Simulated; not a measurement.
input.yaml

```yaml
crystal:
  lattice:
    - [-1.829375168, 1.829375168, 3.1064685056]
    - [1.829375168, -1.829375168, 3.1064685056]
    - [1.829375168, 1.829375168, -3.1064685056]
  atoms:
    - { symbol: "Y", position: [0.0, 0.0, 0.0] }
    - { symbol: C, position: [0.3943640104, 0.3943640104, 0.0] }
    - { symbol: C, position: [0.6056359896, 0.6056359896, 0.0] }
basis:
  ecutwfc: 420
kpoints:
  mp_grid: { grid: [16, 16, 16] }
hamiltonian:
  xc: pbesol
scf:
  occupations: { method: gaussian, width: 0.1 }
output:
  forces: true
  stress: true
  eigenvalues: true
relax:
  adjacent_minimum: "off"
  f_tol: 0.01
  max_steps: 30
  cell: { stress_tol: 0.1, fix: [volume] }
```

Command:
```bash
dft run input.yaml --threads 1 --pin off --max-ram 2560MiB --backend cpu --events-out ev --progress --plain --runs-dir out
```

Method: DFT PBEsol, scalar-relativistic, plane waves, PAW.

Part of what the program printed, abridged:

```
Pseudopotentials: kind: paw
Pseudopotential: Y, paw, valence charge 11, recommended cutoff 420 eV (normal)
Pseudopotential: C, paw, valence charge 4, recommended cutoff 420 eV (normal)
Functional definition: PBEsol
Crystal: 3 atoms, lattice volume = 41.585 Å³
Basis set: ecut = 420 eV, 799 PW (Γ), exchange–correlation on 60×60×60 points (8 copies of the dense FFT grid, shifted against one another)
Bands: 14, of which v1, the nominal top of the filled ones, is band 10 counted from 1 (9 counted from 0)
Symmetry: 16 space group operations
Space group: I4/mmm (ITA 139), of the structure as read, at distance tolerance 3.5e-5 Å
k-points: 349 of 4096
Initial density: superposition of atomic densities (neutral atoms: chi_scale 0, normalization atom), corrected by the library's trained network
Initial wavefunctions: pseudopotential atomic-orbital guess
Functional: x = pbesol(κ = 0.804, μ = 0.12345679), c = pbesol(β = 0.046)
SCF iter   1: F=—  HF=-4289.103230 eV  |F-HF|=—  |Δ(HF+E_count)|=         —  Δρ=7.18e-3  dr2=2.91e-2  ethr=1.77e-3  ⟨swp⟩=5.3  Hψ=24468  notcnv=0
SCF iter   2: F=—  HF=-4289.096530 eV  |F-HF|=—  |Δ(HF+E_count)|=   6.70e-3  Δρ=2.86e-3  dr2=4.68e-3  ethr=1.53e-4  ⟨swp⟩=1.0  Hψ=7678  notcnv=0
SCF iter   3: F=—  HF=-4289.095574 eV  |F-HF|=—  |Δ(HF+E_count)|=   9.56e-4  Δρ=6.22e-4  dr2=1.17e-4  ethr=2.46e-5  ⟨swp⟩=2.0  Hψ=6409  notcnv=0
SCF iter   4: F=—  HF=-4289.095586 eV  |F-HF|=—  |Δ(HF+E_count)|=   1.16e-5  Δρ=1.19e-4  dr2=3.33e-6  ethr=6.14e-7  ⟨swp⟩=2.6  Hψ=8211  notcnv=0
SCF iter   5: F=—  HF=-4289.095587 eV  |F-HF|=—  |Δ(HF+E_count)|=   9.14e-7  Δρ=4.70e-5  dr2=6.85e-7  ethr=1.75e-8  ⟨swp⟩=2.4  Hψ=7742  notcnv=0
SCF iter   6: F=-4289.095587 eV  HF=-4289.095587 eV  |F-HF|=6.33e-9  |Δ(HF+E_count)|=   3.16e-7  Δρ=7.41e-6  dr2=1.89e-8  ethr=5.26e-10  ⟨swp⟩=4.4  Hψ=21053  notcnv=0
SCF 1 converged in 6 iterations: F = -4289.095587 eV  dr2 = 1.89e-8
relax step   1: F+E_penalty+E_count = -4289.09558727 eV  Δ(F+E_penalty+E_count) = +0.000e0 eV  max|allowed force component| = 6.009e-1 eV/Å  Δτ_max = 0.0000 Å  P = -4.400 GPa  Ω = 41.585 Å³  fix = [volume]  reactions: volume -4.400 GPa (6 SCF iters, dr2 threshold 1.00e-7 eV, accepted)
Basis set: ecut = 420 eV, 807 PW (Γ), exchange–correlation on 60×60×60 points (8 copies of the dense FFT grid, shifted against one another)
Initial density: handed on by an earlier stage of this run
Initial wavefunctions: those handed on with the density
SCF iter   1: F=—  HF=-4289.099679 eV  |F-HF|=—  |Δ(HF+E_count)|=         —  Δρ=1.91e-3  dr2=1.28e-3  ethr=5.63e-6  ⟨swp⟩=2.0  Hψ=34212  notcnv=0
SCF iter   2: F=—  HF=-4289.099347 eV  |F-HF|=—  |Δ(HF+E_count)|=   3.33e-4  Δρ=9.54e-4  dr2=3.03e-4  ethr=5.63e-6  ⟨swp⟩=2.4  Hψ=6708  notcnv=0
SCF iter   3: F=—  HF=-4289.099230 eV  |F-HF|=—  |Δ(HF+E_count)|=   1.16e-4  Δρ=1.71e-4  dr2=1.64e-5  ethr=1.60e-6  ⟨swp⟩=2.2  Hψ=6543  notcnv=0
SCF iter   4: F=—  HF=-4289.099226 eV  |F-HF|=—  |Δ(HF+E_count)|=   4.35e-6  Δρ=3.79e-5  dr2=5.54e-7  ethr=8.61e-8  ⟨swp⟩=2.7  Hψ=7828  notcnv=0
SCF iter   5: F=-4289.099226 eV  HF=-4289.099226 eV  |F-HF|=1.38e-9  |Δ(HF+E_count)|=   2.82e-8  Δρ=6.80e-6  dr2=2.52e-8  ethr=1.58e-9  ⟨swp⟩=5.4  Hψ=21681  notcnv=0
SCF 2 converged in 5 iterations: F = -4289.099226 eV  dr2 = 2.52e-8
relax step   2: F+E_penalty+E_count = -4289.09922612 eV  Δ(F+E_penalty+E_count) = -3.639e-3 eV  max|allowed force component| = 2.250e-1 eV/Å  Δτ_max = 0.0003 Å  P = -3.444 GPa  Ω = 41.585 Å³  energy of the carried Pulay correction = -3.033e-17 eV  fix = [volume]  reactions: volume -3.444 GPa (5 SCF iters, dr2 threshold 3.00e-7 eV, accepted)
SCF iter   1: F=—  HF=-4289.100010 eV  |F-HF|=—  |Δ(HF+E_count)|=         —  Δρ=8.81e-4  dr2=3.59e-4  ethr=1.79e-6  ⟨swp⟩=2.1  Hψ=32994  notcnv=0
SCF iter   2: F=—  HF=-4289.099917 eV  |F-HF|=—  |Δ(HF+E_count)|=   9.24e-5  Δρ=4.10e-4  dr2=7.78e-5  ethr=1.79e-6  ⟨swp⟩=2.2  Hψ=6214  notcnv=0
SCF iter   3: F=—  HF=-4289.099887 eV  |F-HF|=—  |Δ(HF+E_count)|=   3.00e-5  Δρ=7.13e-5  dr2=3.52e-6  ethr=4.09e-7  ⟨swp⟩=2.0  Hψ=6245  notcnv=0
SCF iter   4: F=-4289.099886 eV  HF=-4289.099886 eV  |F-HF|=6.08e-8  |Δ(HF+E_count)|=   1.40e-6  Δρ=1.88e-5  dr2=1.78e-7  ethr=1.58e-9  ⟨swp⟩=4.0  Hψ=21530  notcnv=0
the search or the solves at the SCF's close seem to have found levels that the self-consistency loop had missed (the run counts 1). By its estimate they hold under 1e-12 electrons; where the run keeps them, the occupations were computed again with them
SCF 3 converged in 4 iterations: F = -4289.099886 eV  dr2 = 1.78e-7
relax step   3: F+E_penalty+E_count = -4289.09988562 eV  Δ(F+E_penalty+E_count) = -6.595e-4 eV  max|allowed force component| = 8.748e-3 eV/Å  Δτ_max = 0.0027 Å  P = -3.284 GPa  Ω = 41.585 Å³  energy of the carried Pulay correction = +2.022e-17 eV  fix = [volume]  reactions: volume -3.284 GPa (4 SCF iters, dr2 threshold 3.00e-7 eV, accepted)
Basis set: ecut = 420 eV, 807 PW (Γ), exchange–correlation on 54×54×54 points (8 copies of the dense FFT grid, shifted against one another)
Initial wavefunctions: pseudopotential atomic-orbital guess (no wavefunctions were taken with the density)
SCF iter   1: F=—  HF=-4289.099925 eV  |F-HF|=—  |Δ(HF+E_count)|=         —  Δρ=2.45e-5  dr2=1.77e-7  ethr=1.60e-7  ⟨swp⟩=3.8  Hψ=38787  notcnv=0
SCF iter   2: F=—  HF=-4289.099926 eV  |F-HF|=—  |Δ(HF+E_count)|=   8.39e-7  Δρ=1.48e-5  dr2=8.28e-8  ethr=9.29e-10  ⟨swp⟩=1.8  Hψ=6544  notcnv=0
SCF iter   3: F=—  HF=-4289.099926 eV  |F-HF|=—  |Δ(HF+E_count)|=   5.25e-9  Δρ=2.52e-6  dr2=3.28e-9  ethr=4.36e-10  ⟨swp⟩=2.0  Hψ=6754  notcnv=0
SCF iter   4: F=—  HF=-4289.099926 eV  |F-HF|=—  |Δ(HF+E_count)|=  2.46e-10  Δρ=8.38e-7  dr2=1.41e-10  ethr=1.73e-11  ⟨swp⟩=2.8  Hψ=8187  notcnv=0
SCF iter   5: F=-4289.099926 eV  HF=-4289.099926 eV  |F-HF|=9.09e-13  |Δ(HF+E_count)|=  6.18e-11  Δρ=1.16e-7  dr2=4.68e-12  ethr=1.00e-12  ⟨swp⟩=4.4  Hψ=15125  notcnv=0
SCF 4 converged in 5 iterations: F = -4289.099926 eV  dr2 = 4.68e-12
SCF converged after 5 iterations
Free energy (F): -4289.099926 eV
Harris-Foulkes:  -4289.099926 eV  (|F-HF|=9.09e-13)
Internal energy: -4289.096387 eV  (E = F + TS)
E sigma→0 (E₀):  -4289.098156 eV
Entropy (-TS):   -0.003539 eV (-1.180 meV/atom)
Fermi energy:    10.820240 eV
--- Per-component energies (eV) ---
  E_band       = -84.516531
  E_kinetic    = 479.669589
  E_local      = -709.352411  (includes V_loc(G=0)·N_el)
  E_nonlocal   = 106.535002
  E_hartree    = 211.158705
  E_xc         = -267.125933
  E_vxc        = -316.799377  (∫ρ·V_xc dr)
  E_paw        = -2963.162430  (= ΣΔE_a)
  E_vpaw       = -66.886744  (= ΣTr[D̂ρ^β])
  E_aug_tail   = 0.000018  (compensation charges beyond the density's cutoff)
  E_ewald      = -1147.009899
  E_core_change = 0.190974  (= ΣΔE_core)
  E_smearing   = -0.003539  (= −TS)
--- Forces (eV/Å), atoms counted from 1 ---
  atom   1  Y      0.00000000     0.00000000     0.00000000
  atom   2  C      0.00000000     0.00000000     0.00891935
  atom   3  C      0.00000000     0.00000000    -0.00891935
--- Stress (GPa, compression-positive) ---
       -3.275651       0.000000       0.000000
        0.000000      -3.275651       0.000000
        0.000000       0.000000      -3.292472
  P = ⅓ Tr σ = -3.2813 GPa (-32.813 kbar)
--- Band table (eV; the first three rows and the last of 349) ---
  k-point 0: bands = ["-31.6322", "-11.6337", "-11.6337", "-11.4525", "-4.6867", "5.0610", "6.0963", "7.6012", "7.6012", "10.3091", "10.3091", "11.2448", "13.3264", "13.8094"]
  k-point 1: bands = ["-31.6303", "-11.6566", "-11.6428", "-11.4559", "-4.6281", "5.0674", "6.0127", "7.3358", "7.5320", "10.1737", "10.5460", "11.4622", "13.5036", "14.1611"]
  k-point 2: bands = ["-31.6247", "-11.7167", "-11.6686", "-11.4654", "-4.4777", "5.0575", "5.8179", "6.8277", "7.3763", "9.8231", "11.1931", "12.0497", "13.7138", "15.2520"]
  k-point 348: bands = ["-31.6086", "-11.7721", "-11.7037", "-11.7037", "-4.3267", "3.6967", "6.9060", "6.9060", "8.1206", "9.9516", "14.4479", "14.8078", "14.8078", "14.8852"]
--- Relaxed structure (3 steps of the walk, 3 accepted, 1 SCFs on fresh bases) ---
  F+E_penalty+E_count = -4289.09992591 eV   max|allowed force component| = 8.919e-3 eV/Å   (the final SCF, on the basis selected at the relaxed cell)
  cell:  # Å, volume = 41.5846 Å³
    - [-1.83311956, 1.83311956, 3.09379069]
    - [1.83311956, -1.83311956, 3.09379069]
    - [1.83311956, 1.83311956, -3.09379069]
  atoms:
    - { symbol: Y, position: [0.0, 0.0, 0.0] }
    - { symbol: C, position: [0.39485192, 0.39485192, 0.0] }
    - { symbol: C, position: [0.60514807, 0.60514807, 0.0] }
```

The relaxation met its thresholds.

Time: 48 s on 1 thread of Arm Neoverse V2, on a shared host, peak memory 0.48 GiB.